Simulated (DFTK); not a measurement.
# NbRu (Pm-3m) in DFTK: equation of state

Aim: energy against volume of NbRu in PBE, for its equilibrium volume and stiffness.

All numbers are computed with DFTK 0.8.2; they aren't measurements. Logs are shortened: lines on timing, memory, paths and dates and some standing lists are left out, and cuts for length are marked.

## 1. The crystal as given

The structure is cubic, space group Pm-3m (No. 221). The conventional cell has a = 3.184 Å, b = 3.184 Å, c = 3.184 Å, α = 90.00°, β = 90.00°, γ = 90.00°. Around Ru (site symmetry m-3m) lie 8 Nb at 2.76 Å. Nb (site symmetry m-3m) is surrounded by 8 Ru at 2.76 Å.

## 2. Equation of state, PBE

run.jl reads:

```julia
using DFTK
using PseudoPotentialData
using Unitful, UnitfulAtomic
using LinearAlgebra, Printf
include("save.jl")
disable_threading()

# lattice vectors are the columns
lattice = austrip(1u"Å") * [         3.184            0.0            0.0;
                      0.0          3.184            0.0;
                      0.0            0.0          3.184]
symbols   = [:Ru, :Nb]
positions = [[0.5, 0.5, 0.5],
             [0.0, 0.0, 0.0]]
pseudopotentials = PseudoFamily("dojo.nc.sr.pbe.v0_4_1.standard.upf")
elements = Dict(s => ElementPsp(s, pseudopotentials) for s in unique(symbols))
atoms    = [elements[s] for s in symbols]

build_model(lattice, positions; symmetries=true) =
    model_DFT(lattice, atoms, positions;
              functionals=PBE(),
              temperature=austrip(0.05u"eV"),
              smearing=Smearing.FermiDirac(),
              symmetries)
Ecut  = 42.0  # hartree
kgrid = [8, 8, 8]
tol   = 1e-6
to_GPa = ustrip(uconvert(u"GPa", 1u"hartree/bohr^3"))

results["points"] = []
for scale in [0.94, 0.96, 0.98, 1.0, 1.02, 1.04, 1.06]
    println("\n=== scale = ", scale)
    model = build_model(cbrt(scale) * lattice, positions)
    basis = PlaneWaveBasis(model; Ecut, kgrid)
    t0 = time()
    scfres = self_consistent_field(basis;
                                   tol,
                                   nbandsalg=AdaptiveBands(model; n_bands_converge=19))
    seconds = time() - t0
    @printf "SCF: %d iterations, %.1f s\n" scfres.n_iter seconds
    forces = compute_forces_cart(scfres)
    stress = compute_stresses_cart(scfres)
    @printf "V = %.5f Å^3  F = %.8f Ha  max force = %.5f eV/Å  p = %.4f GPa\n" ustrip(auconvert(u"Å^3", model.unit_cell_volume)) scfres.energies.total ustrip(auconvert(u"eV/Å", maximum(norm, forces))) (-tr(stress) / 3 * to_GPa)
    push!(results["points"], save_scf!(scfres; forces, stress, d=Dict{String,Any}("seconds" => seconds, "n_matvec" => get(scfres, :n_matvec, 0))))
end

# third-order Birch-Murnaghan fit in x = V^(-2/3)
V = [0.94, 0.96, 0.98, 1.0, 1.02, 1.04, 1.06] * abs(det(lattice))
E = [p["total"] for p in results["points"]]
x = V .^ (-2 / 3)
c = [x .^ 0 x x .^ 2 x .^ 3] \ E
Δ = c[3]^2 - 3c[2] * c[4]
if Δ > 0
    x0 = (-c[3] + sqrt(Δ)) / 3c[4]
    B0 = 4 / 9 * x0^(7 / 2) * (2c[3] + 6c[4] * x0)
    @printf "V0 = %.4f Å^3  B0 = %.2f GPa\n" ustrip(auconvert(u"Å^3", x0^(-3 / 2))) B0 * to_GPa
end
```

Potentials or basis: dojo.nc.sr.pbe.v0_4_1.standard.upf (PBE).

On the command line:

```sh
> julia --threads=1 run.jl  # save.jl only writes the numbers to a file and isn't shown; printed stress counts tension as positive; times include loading and compiling
```

Standard output:

```text
=== scale = 0.94
n     Energy            log10(ΔE)   log10(Δρ)   Diag   Δtime
---   ---------------   ---------   ---------   ----   ------
  1   -163.3177479651                   -0.58    5.5    13.2s
  2   -163.3623033345       -1.35       -0.90    1.8    8.52s
  3   -163.3765751315       -1.85       -1.54    3.0    8.16s
  4   -163.3770602963       -3.31       -1.98    1.1    4.54s
  5   -163.3771888169       -3.89       -2.61    2.0    5.07s
  6   -163.3771912014       -5.62       -2.82    2.1    6.78s
  7   -163.3771938583       -5.58       -3.62    1.7    6.09s
  8   -163.3771939551       -7.01       -4.28    2.9    8.54s
  9   -163.3771939596       -8.34       -5.19    2.6    8.15s
 10   -163.3771939596   +  -10.99       -5.11    3.1    8.11s
[... 64 further cycles ...]
  3   -163.3754514153       -1.72       -1.48    3.0    9.81s
  4   -163.3760780272       -3.20       -2.05    1.6    5.81s
  5   -163.3762001684       -3.91       -2.55    2.1    6.52s
  6   -163.3762013066       -5.94       -2.71    1.4    5.02s
  7   -163.3762062507       -5.31       -3.33    1.8    4.90s
  8   -163.3762066143       -6.44       -4.25    2.2    7.53s
  9   -163.3762066191       -8.31       -5.01    3.2    6.93s
 10   -163.3762066192      -10.18       -4.97    2.9    6.80s
 11   -163.3762066194       -9.79       -5.61    1.1    5.07s
 12   -163.3762066194      -10.86       -6.40    2.1    6.65s
SCF: 12 iterations, 84.9 s
V = 34.21567 Å^3  F = -163.37620662 Ha  max force = 0.00000 eV/Å  p = -13.3382 GPa
V0 = 32.0202 Å^3  B0 = 231.30 GPa
```

Wall time 17 min (1 thread of Intel Xeon Platinum 8375C at 2.90GHz (Ice Lake), shared host); peak memory 1.8 GiB.

Results:

- Equilibrium volume: 16.01 Å³/atom
- Bulk modulus: 231 GPa
- Pressure derivative of the bulk modulus: 4.3

Energy against volume, from the lowest point:
```
volume (Å³/atom)  energy (meV/atom)
          15.171              34.15
          15.494              11.99
          15.817               0.98
          16.139               0.00
          16.462               8.03
          16.785              24.17
          17.108              47.59
```

## 3. Single point, PBE, 15.17 Å³/atom (volume scaled by 0.94)

run.jl is that of step 2.

Potentials or basis: dojo.nc.sr.pbe.v0_4_1.standard.upf (PBE).

On the command line:

```sh
> julia --threads=1 run.jl  # one pass of the loop, scale = 0.94; save.jl only writes the numbers to a file and isn't shown; printed stress counts tension as positive; times include loading and compiling
```

Wall time 92 s (1 thread of Intel Xeon Platinum 8375C at 2.90GHz (Ice Lake), shared host).

Results (log left out):

* Free energy: -4445.7199 eV
* Pressure: 13.9 GPa
* Band gap on the k mesh: none (metal or under the smearing width)

## 4. Single point, PBE, 15.49 Å³/atom (volume scaled by 0.96)

run.jl is that of step 3.

On the command line:

```sh
> julia --threads=1 run.jl  # one pass of the loop, scale = 0.96; save.jl only writes the numbers to a file and isn't shown; printed stress counts tension as positive; times include loading and compiling
```

Wall time 90 s (1 thread of Intel Xeon Platinum 8375C at 2.90GHz (Ice Lake), shared host).

It converged, with:

- Free energy: -4445.7642 eV
- Pressure: 8.1 GPa
- Band gap on the k mesh: none (metal or under the smearing width)

## 5. Single point, PBE, 15.82 Å³/atom (volume scaled by 0.98)

run.jl is that of step 4.

Potentials or basis: dojo.nc.sr.pbe.v0_4_1.standard.upf (PBE).

On the command line:

```sh
> julia --threads=1 run.jl  # one pass of the loop, scale = 0.98; save.jl only writes the numbers to a file and isn't shown; printed stress counts tension as positive; times include loading and compiling
```

Run time: 94 s. Hardware: 1 thread of Intel Xeon Platinum 8375C at 2.90GHz (Ice Lake), shared host.

Results:

```yaml
Free_energy: -4445.7863 eV
Pressure: 2.8 GPa
Band_gap_on_the_k_mesh: none (metal or under the smearing width)
```

## 6. Single point, PBE, 16.14 Å³/atom

run.jl is that of step 5.

Potentials or basis: dojo.nc.sr.pbe.v0_4_1.standard.upf (PBE).

On the command line:

```sh
> julia --threads=1 run.jl  # one pass of the loop, scale = 1.0; save.jl only writes the numbers to a file and isn't shown; printed stress counts tension as positive; times include loading and compiling
```

Wall time 76 s (1 thread of Intel Xeon Platinum 8375C at 2.90GHz (Ice Lake), shared host).

The run converged. Its results:

- Free energy: -4445.7882 eV
- Pressure: -1.9 GPa
- Band gap on the k mesh: none (metal or under the smearing width)

## 7. Single point, PBE, 16.46 Å³/atom (volume scaled by 1.02)

run.jl is that of step 6.

On the command line:

```sh
> julia --threads=1 run.jl  # one pass of the loop, scale = 1.02; save.jl only writes the numbers to a file and isn't shown; printed stress counts tension as positive; times include loading and compiling
```

It took 86 s on 1 thread of Intel Xeon Platinum 8375C at 2.90GHz (Ice Lake), shared host.

It converged, with:

```
Free energy            : -4445.7722 eV
Pressure               : -6.1 GPa
Band gap on the k mesh : none (metal or under the smearing width)
```

## 8. Single point, PBE, 16.79 Å³/atom (volume scaled by 1.04)

run.jl is that of step 7.

On the command line:

```sh
> julia --threads=1 run.jl  # one pass of the loop, scale = 1.04; save.jl only writes the numbers to a file and isn't shown; printed stress counts tension as positive; times include loading and compiling
```

Run time: 100 s. Hardware: 1 thread of Intel Xeon Platinum 8375C at 2.90GHz (Ice Lake), shared host.

Results (log left out):

* Free energy: -4445.7399 eV
* Pressure: -9.9 GPa
* Band gap on the k mesh: none (metal or under the smearing width)

## 9. Single point, PBE, 17.11 Å³/atom (volume scaled by 1.06)

run.jl is that of step 8.

Potentials or basis: dojo.nc.sr.pbe.v0_4_1.standard.upf (PBE).

On the command line:

```sh
> julia --threads=1 run.jl  # one pass of the loop, scale = 1.06; save.jl only writes the numbers to a file and isn't shown; printed stress counts tension as positive; times include loading and compiling
```

Wall time 85 s (1 thread of Intel Xeon Platinum 8375C at 2.90GHz (Ice Lake), shared host).

It converged, with:

- Free energy: -4445.6931 eV
- Pressure: -13.3 GPa
- Band gap on the k mesh: none (metal or under the smearing width)
